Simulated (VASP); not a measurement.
**Al2Ru: single point with PBE**

Al2Ru:

```
CELL_PARAMETERS angstrom
-1.56042 1.56042 4.22181
1.56042 -1.56042 4.22181
1.56042 1.56042 -4.22181
ATOMIC_POSITIONS crystal
Ru 0.00000 0.00000 0.00000
Al 0.34080 0.34080 0.00000
Al 0.65920 0.65920 0.00000
```

The cell comes from a database or a generator and needn't be the stable form of this composition.

- Program: VASP 6.6.1
- Task: single point
- Functional: PBE
- Potentials or basis: VASP PAW PBE potentials, release 64 (Ru_pv, Al)
- Cutoff: 520 eV
- k mesh: 12 × 12 × 12
- Occupations: fermi-dirac, width 0.05 eV
- Spin: no spin polarisation
- Further INCAR settings: ALGO = Normal; EDIFF = 1e-07; NBANDS = 17

* Pressure: 3.9 GPa
* Largest force: 0.055 eV/Å
* Band gap on the k mesh: none (metal or under the smearing width)

Forces on the atoms (eV/Å):
```
Ru   0.000  0.000  0.000
Al   0.000  0.000 -0.055
Al   0.000  0.000  0.055
```

Stress tensor (GPa, compression positive):
```
4.24 0.00 0.00
0.00 4.24 0.00
0.00 0.00 3.34
```

Levels at points of the mesh, in eV from the Fermi level:
```csv
k point,band 6,band 7,band 8,band 9,band 10,band 11,band 12,band 13,band 14,band 15
"(0.00, 0.00, 0.00)",-3.79,-1.99,-1.99,-1.97,-0.96,2.41,4.68,6.14,6.14,6.23
"(0.50, 0.00, 0.00)",-4.59,-2.91,-2.74,-2.55,-1.42,0.60,3.06,5.12,7.01,8.50
"(0.50, 0.50, 0.00)",-3.47,-3.41,-3.07,-1.28,-0.32,0.30,1.85,2.00,4.81,5.36
"(0.50, 0.50, 0.50)",-3.95,-2.60,-1.55,-1.55,-0.94,3.16,3.16,6.30,6.47,8.51
```

Wall time 3.5 min on 1 thread of Intel(R) Xeon(R) Platinum 8375C CPU @ 2.90GHz (Ice Lake) (shared host), peak memory 0.27 GiB.
